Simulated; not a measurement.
# LiPb (R-3m): further runs, part 2 of 2

## Step 3: Relaxation of cell and atoms, PBE, target pressure 2 GPa, at which the enthalpy is minimised

input.yaml reads:

```yaml
crystal:
  lattice:
    - [2.4935, 1.4396228962, 2.0626666667]
    - [-2.4935, 1.4396228962, 2.0626666667]
    - [0.0, -2.8792457924, 2.0626666667]
  atoms:
    - { symbol: Pb, position: [0.0, 0.0, 0.0] }
    - { symbol: Li, position: [0.5, 0.5, 0.5] }
hamiltonian:
  xc: pbe
  pseudopotentials: { kind: paw }
kpoints:
  mp_grid: { grid: [8, 8, 8] }
scf:
  occupations: { method: fermi_dirac, width: 0.05 }
output:
  forces: true
  stress: true
  eigenvalues: true
relax:
  f_tol: 0.01
  max_steps: 40
  cell: { stress_tol: 0.05, p_target: 2.0 }
```

Potentials or basis: built-in PAW.

The run is started by

```
$ dft run input.yaml --threads 2 --pin off --max-ram 5632MiB --backend cpu --events-out ev --progress --plain --runs-dir out
```

Standard output:

```text
Warning: RAYON_NUM_THREADS=2 ignored (pool sized by the plan → 2); use --threads N
Engine: dft, x86_64-unknown-linux-gnu
Pseudopotentials: kind: paw
Pseudopotential: Pb, paw, valence charge 14, recommended cutoff 420 eV (normal), Pb.paw
Pseudopotential: Li, paw, valence charge 3, recommended cutoff 420 eV (normal), Li.paw
Functional definition: PBE
  parameter kappa = 0.804
  parameter beta = 0.06672455060314922
  exchange = pbe_x(kappa = kappa, mu = beta*pi^2/3)
  correlation = pbe_c(beta = beta)
Crystal: 2 atoms, lattice volume = 44.426 Å³
Basis set: ecut = 420 eV, 871 PW (Γ), exchange–correlation on 48×48×48 points (8 copies of the dense FFT grid, shifted against one another)
Bands: 13, of which v1, the nominal top of the filled ones, is band 9 counted from 1 (8 counted from 0)
Symmetry: 12 space group operations
Space group: R-3m (ITA 166), of the structure as read, at distance tolerance 3.5e-5 Å
k-points: 65 of 512
Non-local potential: Pb, projectors of the file, l = 0: 2, l = 1: 2, l = 2: 2, l = 3: 2
Non-local potential: Li, projectors of the file, l = 0: 3, l = 1: 2, l = 2: 1
PAW form: soft (Blöchl's): semilocal exchange-correlation on the pseudo side does not see the compensation charge
PAW one-centre angular grid: Pb, 590 points (default); XC on 64 Gauss nodes
PAW one-centre angular grid: Li, 110 points (default); XC on 64 Gauss nodes
Initial density: superposition of atomic densities (neutral atoms: chi_scale 0, normalization atom), corrected by the library's trained network
Initial wavefunctions: pseudopotential atomic-orbital guess
Functional: x = pbe(κ = 0.804, μ = 0.2195149727645171), c = pbe(β = 0.06672455060314922)
SCF iter   1: F=—  HF=-12111.631749 eV  |F-HF|=—  |Δ(HF+E_count)|=         —  Δρ=5.52e-4  dr2=4.29e-5  ethr=1.77e-3  ⟨swp⟩=6.1  Hψ=4850  notcnv=0
[... 70 lines left out ...]
  E_local      = -1228.108905  (includes V_loc(G=0)·N_el)
  E_nonlocal   = 316.267189
  E_hartree    = 479.009957
  E_xc         = -231.475003
  E_vxc        = -146.464858  (∫ρ·V_xc dr)
  E_paw        = -10428.226312  (= ΣΔE_a)
  E_vpaw       = -350.280128  (= ΣTr[D̂ρ^β])
  E_aug_tail   = 0.000059  (compensation charges beyond the density's cutoff)
  E_ewald      = -1331.581031
  E_smearing   = -0.010123  (= −TS)
  E_closure    = 0.000000  (closes the sum)
  Σ components = -12111.620307   (vs F -12111.620307, Δ=0.00e0)
--- Forces (eV/Å), atoms counted from 1 ---
  atom   1  Pb     0.00000000     0.00000000    -0.00000000
  atom   2  Li     0.00000000    -0.00000000     0.00000000
  max |Σ_I F_I| component: 6.57e-32 eV/Å
--- Stress (GPa, compression-positive) ---
        2.008017       0.000000       0.000000
        0.000000       2.008017       0.000000
        0.000000       0.000000       1.982442
  P = ⅓ Tr σ = 1.9995 GPa (19.995 kbar)
--- Band table (eV; the first three rows and the last of 65) ---
  k-point 0: bands = ["-38.1372", "-8.3851", "-8.3851", "-8.1208", "-8.1208", "-8.1205", "-2.0781", "10.8381", "10.8381", "10.8499", "14.1858", "15.0495", "15.0495"]
  k-point 1: bands = ["-38.1370", "-8.3828", "-8.3508", "-8.1332", "-8.1329", "-8.1196", "-1.9192", "9.3034", "11.0580", "11.0658", "14.3957", "15.1821", "16.6835"]
  k-point 2: bands = ["-38.1365", "-8.3772", "-8.2687", "-8.1628", "-8.1625", "-8.1170", "-1.4657", "7.0433", "11.6899", "11.6972", "14.4865", "15.5788", "18.6883"]
  k-point 64: bands = ["-38.1334", "-8.3035", "-8.3035", "-8.3034", "-7.9850", "-7.9850", "2.9006", "7.9218", "7.9349", "7.9349", "11.0279", "11.0411", "11.0411"]
--- Relaxed structure (5 steps of the walk, 5 accepted, 1 SCFs on fresh bases) ---
  F+E_penalty+E_count = -12111.62030714 eV   max|allowed force component| = 3.287e-32 eV/Å   (the final SCF, on the basis selected at the relaxed cell)
  cell:  # Å, volume = 43.2129 Å³
    - [2.480034024259976, 1.431848311505928, 2.0281870223021428]
    - [-2.480034024259976, 1.431848311505928, 2.0281870223021428]
    - [-4.2097369591717815e-35, -2.8636966230118563, 2.0281870223021428]
  atoms:
    - { symbol: Pb, position: [4.687890392501809e-37, 2.6764837097062157e-37, 1.2391833474317868e-36] }
    - { symbol: Li, position: [0.5, 0.5, 0.5] }
```

Run time: 4 s. Hardware: 2 threads of Intel Xeon 6975P-C (Granite Rapids), shared host; peak memory 0.38 GiB.

Results:

```yaml
Free_energy: -12111.6203 eV
Relaxed_volume: 21.61 Å³/atom
Relaxed_cell: a = 3.509 Å, b = 3.509 Å, c = 3.509 Å, α = 89.94°, β = 89.94°, γ = 89.94°
Space_group_after_relaxing_to_0.05_Å: Pm-3m (No. 221)
Energy_change_on_relaxing_the_enthalpy_is_what_falls: +5.4 meV/atom
Ionic_steps: 6
Pressure_after_relaxing: 2.0 GPa
Band_gap_on_the_k_mesh: none (metal or under the smearing width)
```

The path:
| step | energy change (eV) | largest force (eV/Å) | volume (Å³) |
| --- | --- | --- | --- |
| 1 | 0.0000 | 0.0000 | 44.43 |
| 2 | 0.0171 | 0.0000 | 42.75 |
| 3 | 0.0107 | 0.0000 | 43.22 |
| 4 | 0.0107 | 0.0000 | 43.22 |
| 5 | 0.0107 | 0.0000 | 43.21 |
| 6 | 0.0108 | 0.0000 | 43.21 |

Final structure:
```cif
data_structure
_symmetry_space_group_name_H-M 'P 1'
_symmetry_Int_Tables_number 1
_cell_length_a 3.5092
_cell_length_b 3.5092
_cell_length_c 3.5092
_cell_angle_alpha 89.939
_cell_angle_beta 89.939
_cell_angle_gamma 89.939
_cell_volume 43.21
loop_
_atom_site_label
_atom_site_type_symbol
_atom_site_fract_x
_atom_site_fract_y
_atom_site_fract_z
_atom_site_occupancy
Pb1 Pb 0.00000 0.00000 0.00000 1
Li1 Li 0.50000 0.50000 0.50000 1
```

Levels at points of the mesh, in eV from the Fermi level:
```csv
k point,band 5,band 6,band 7,band 8,band 9,band 10,band 11,band 12,band 13
"(0.00, 0.00, 0.00)",-16.59,-16.59,-10.55,2.37,2.37,2.38,5.72,6.58,6.58
"(0.00, 0.00, -0.50)",-16.62,-16.58,-8.97,-4.00,4.78,4.79,6.16,7.44,7.44
"(0.00, -0.50, -0.50)",-16.66,-16.46,-7.20,-2.78,-2.77,2.34,6.71,8.52,9.08
"(-0.50, -0.50, -0.50)",-16.45,-16.45,-5.57,-0.55,-0.53,-0.53,2.56,2.57,2.57
```

Caveat: the plane-wave basis is chosen anew once the cell has moved, so the energies of steps on either side of that aren't comparable. Spin-orbit coupling is left out, which matters for the levels of Pb.

## Step 4: Relaxation of cell and atoms, PBE, target pressure 5 GPa, at which the enthalpy is minimised

input.yaml, as its differences from that of step 3:

```diff
@@ -22,2 +22,2 @@
   max_steps: 40
-  cell: { stress_tol: 0.05, p_target: 2.0 }
+  cell: { stress_tol: 0.05, p_target: 5.0 }
```

The run is started by

```
$ dft run input.yaml --threads 2 --pin off --max-ram 5632MiB --backend cpu --events-out ev --progress --plain --runs-dir out
```

Wall time 3.9 s (2 threads of Intel Xeon 6975P-C (Granite Rapids), shared host); peak memory 0.37 GiB.

The run converged. Its results:

```
Free energy                                            : -12111.5614 eV
Relaxed volume                                         : 20.23 Å³/atom
Relaxed cell                                           : a = 3.433 Å, b = 3.433 Å, c = 3.433 Å, α = 89.91°, β = 89.91°, γ = 89.91°
Space group after relaxing (to 0.05 Å)                 : Pm-3m (No. 221)
Energy change on relaxing (the enthalpy is what falls) : +34.8 meV/atom
Ionic steps                                            : 6
Pressure after relaxing                                : 5.0 GPa
Band gap on the k mesh                                 : none (metal or under the smearing width)
```

The path:
```
step  energy change (eV)  largest force (eV/Å)  volume (Å³)
   1              0.0000                0.0000        44.43
   2              0.1428                0.0000        38.58
   3              0.0610                0.0000        40.73
   4              0.0687                0.0000        40.48
   5              0.0693                0.0000        40.45
   6              0.0697                0.0000        40.45
```

Final structure:
```
CELL_PARAMETERS angstrom
2.42542 1.40032 1.98513
-2.42542 1.40032 1.98513
0.00000 -2.80063 1.98513
ATOMIC_POSITIONS crystal
Pb 0.00000 0.00000 0.00000
Li 0.50000 0.50000 0.50000
```

Levels at points of the mesh, in eV from the Fermi level:
| k point | band 5 | band 6 | band 7 | band 8 | band 9 | band 10 | band 11 | band 12 | band 13 |
| --- | --- | --- | --- | --- | --- | --- | --- | --- | --- |
| (0.00, 0.00, 0.00) | -16.65 | -16.65 | -10.94 | 2.41 | 2.41 | 2.43 | 6.32 | 6.74 | 6.74 |
| (0.00, 0.00, -0.50) | -16.70 | -16.64 | -9.20 | -4.30 | 5.05 | 5.06 | 6.56 | 7.64 | 7.64 |
| (0.00, -0.50, -0.50) | -16.74 | -16.50 | -7.21 | -3.05 | -3.03 | 2.40 | 7.22 | 8.68 | 9.32 |
| (-0.50, -0.50, -0.50) | -16.49 | -16.49 | -5.36 | -0.66 | -0.64 | -0.64 | 2.53 | 2.55 | 2.55 |

Caveat: the plane-wave basis is chosen anew once the cell has moved, so the energies of steps on either side of that aren't comparable. Spin-orbit coupling is left out, which matters for the levels of Pb.

## Step 5: Relaxation of cell and atoms, PBE, target pressure 10 GPa, at which the enthalpy is minimised

input.yaml, as its differences from that of step 4:

```diff
@@ -22,2 +22,2 @@
   max_steps: 40
-  cell: { stress_tol: 0.05, p_target: 5.0 }
+  cell: { stress_tol: 0.05, p_target: 10.0 }
```

Potentials or basis: built-in PAW.

The run is started by

```
$ dft run input.yaml --threads 2 --pin off --max-ram 5632MiB --backend cpu --events-out ev --progress --plain --runs-dir out
```

Standard output:

```text
Warning: RAYON_NUM_THREADS=2 ignored (pool sized by the plan → 2); use --threads N
Engine: dft, x86_64-unknown-linux-gnu
Pseudopotentials: kind: paw
Pseudopotential: Pb, paw, valence charge 14, recommended cutoff 420 eV (normal), Pb.paw
Pseudopotential: Li, paw, valence charge 3, recommended cutoff 420 eV (normal), Li.paw
Functional definition: PBE
  parameter kappa = 0.804
  parameter beta = 0.06672455060314922
  exchange = pbe_x(kappa = kappa, mu = beta*pi^2/3)
  correlation = pbe_c(beta = beta)
Crystal: 2 atoms, lattice volume = 44.426 Å³
Basis set: ecut = 420 eV, 871 PW (Γ), exchange–correlation on 48×48×48 points (8 copies of the dense FFT grid, shifted against one another)
Bands: 13, of which v1, the nominal top of the filled ones, is band 9 counted from 1 (8 counted from 0)
Symmetry: 12 space group operations
Space group: R-3m (ITA 166), of the structure as read, at distance tolerance 3.5e-5 Å
k-points: 65 of 512
Non-local potential: Pb, projectors of the file, l = 0: 2, l = 1: 2, l = 2: 2, l = 3: 2
Non-local potential: Li, projectors of the file, l = 0: 3, l = 1: 2, l = 2: 1
PAW form: soft (Blöchl's): semilocal exchange-correlation on the pseudo side does not see the compensation charge
PAW one-centre angular grid: Pb, 590 points (default); XC on 64 Gauss nodes
PAW one-centre angular grid: Li, 110 points (default); XC on 64 Gauss nodes
Initial density: superposition of atomic densities (neutral atoms: chi_scale 0, normalization atom), corrected by the library's trained network
Initial wavefunctions: pseudopotential atomic-orbital guess
[... 64 lines left out ...]
Harris-Foulkes:  -12111.417854 eV  (|F-HF|=1.64e-11)
Internal energy: -12111.410233 eV  (E = F + TS)
E sigma→0 (E₀):  -12111.414043 eV
Entropy (-TS):   -0.007621 eV (-3.811 meV/atom)
Fermi energy:    10.457566 eV
--- Per-component energies (eV) ---
  E_band       = -108.620750
  E_kinetic    = 315.741574
  E_local      = -1125.930406  (includes V_loc(G=0)·N_el)
  E_nonlocal   = 316.457174
  E_hartree    = 442.225282
  E_xc         = -232.727941
  E_vxc        = -148.192060  (∫ρ·V_xc dr)
  E_paw        = -10428.760167  (= ΣΔE_a)
  E_vpaw       = -351.147665  (= ΣTr[D̂ρ^β])
  E_aug_tail   = 0.000065  (compensation charges beyond the density's cutoff)
  E_ewald      = -1398.415814
  E_smearing   = -0.007621  (= −TS)
  E_closure    = 0.000000  (closes the sum)
  Σ components = -12111.417854   (vs F -12111.417854, Δ=0.00e0)
--- Forces (eV/Å), atoms counted from 1 ---
  atom   1  Pb     0.00000000     0.00000000     0.00000000
  atom   2  Li     0.00000000     0.00000000     0.00000000
  max |Σ_I F_I| component: 3.55e-30 eV/Å
--- Stress (GPa, compression-positive) ---
       10.001898       0.000000       0.000000
        0.000000      10.001898      -0.000000
       -0.000000      -0.000000       9.962673
  P = ⅓ Tr σ = 9.9888 GPa (99.888 kbar)
--- Band table (eV; the first three rows and the last of 65) ---
  k-point 0: bands = ["-36.2277", "-6.7168", "-6.7168", "-6.2990", "-6.2990", "-6.2986", "-1.0213", "12.8969", "12.8969", "12.9075", "17.4013", "17.4013", "17.5654"]
  k-point 1: bands = ["-36.2273", "-6.7129", "-6.6661", "-6.3186", "-6.3184", "-6.2971", "-0.8364", "11.2619", "13.1562", "13.1631", "17.5112", "17.5223", "19.3318"]
  k-point 2: bands = ["-36.2263", "-6.7033", "-6.5455", "-6.3657", "-6.3654", "-6.2929", "-0.2969", "8.7584", "13.9029", "13.9094", "17.5035", "17.8802", "21.6245"]
  k-point 64: bands = ["-36.2200", "-6.5937", "-6.5937", "-6.5937", "-6.1021", "-6.1021", "5.3656", "9.6478", "9.6613", "9.6613", "12.9439", "12.9572", "12.9572"]
--- Relaxed structure (5 steps of the walk, 5 accepted, 1 SCFs on fresh bases) ---
  F+E_penalty+E_count = -12111.41785409 eV   max|allowed force component| = 1.381e-30 eV/Å   (the final SCF, on the basis selected at the relaxed cell)
  cell:  # Å, volume = 37.3085 Å³
    - [2.3616707222636077, 1.3635112272361518, 1.930982888568355]
    - [-2.3616707222636077, 1.3635112272361518, 1.930982888568355]
    - [-8.724242046793956e-34, -2.7270224544723036, 1.930982888568355]
  atoms:
    - { symbol: Pb, position: [1.0577643525323464e-35, 1.2890761210538396e-35, 6.682607442466891e-36] }
    - { symbol: Li, position: [0.5, 0.5, 0.5] }
```

Run time: 3.9 s. Hardware: 2 threads of Intel Xeon 6975P-C (Granite Rapids), shared host; peak memory 0.38 GiB.

Results:

| Quantity | Value |
| --- | --- |
| Free energy | -12111.4179 eV |
| Relaxed volume | 18.65 Å³/atom |
| Relaxed cell | a = 3.341 Å, b = 3.341 Å, c = 3.341 Å, α = 89.95°, β = 89.95°, γ = 89.95° |
| Space group after relaxing (to 0.05 Å) | Pm-3m (No. 221) |
| Energy change on relaxing (the enthalpy is what falls) | +106.6 meV/atom |
| Ionic steps | 6 |
| Pressure after relaxing | 10.0 GPa |
| Band gap on the k mesh | none (metal or under the smearing width) |

The path:
```csv
step,energy change (eV),largest force (eV/Å),volume (Å³)
1,0.0000,0.0000,44.43
2,0.1533,0.0000,38.37
3,0.2322,0.0000,37.01
4,0.2123,0.0000,37.32
5,0.2127,0.0000,37.31
6,0.2133,0.0000,37.31
```

Final structure:
```
Pb Li
1.0
     2.36167    1.36351    1.93098
    -2.36167    1.36351    1.93098
     0.00000   -2.72702    1.93098
Pb Li
1 1
Direct
  0.00000 0.00000 0.00000
  0.50000 0.50000 0.50000
```

Caveat: the volume moved by over 15 %; the plane-wave basis is chosen anew once the cell has moved, so the energies of steps on either side of that aren't comparable. The run has no spin-orbit coupling, so splittings on Pb are missing.

## Step 6: Overview

| cell | target pressure (GPa) | gap on the mesh (eV) | pressure (GPa) |
| --- | --- | --- | --- |
| relaxed | 0 | none | 0.0 |
| relaxed to 2 GPa | 2 | none | 2.0 |
| relaxed to 5 GPa | 5 | none | 5.0 |
| relaxed to 10 GPa | 10 | none | 10.0 |

Alike in all rows: task relaxation of cell and atoms; level PBE; potentials or basis built-in PAW; no spin polarisation; k mesh 8 × 8 × 8; cutoff (eV) 420; smearing fermi-dirac 0.05 eV.

Caveats: the plane-wave basis is chosen anew once the cell has moved, so the energies of steps on either side of that aren't comparable; the volume moved by over 15 % (some runs).

Absolute energies hang on the potentials; compare differences alone.
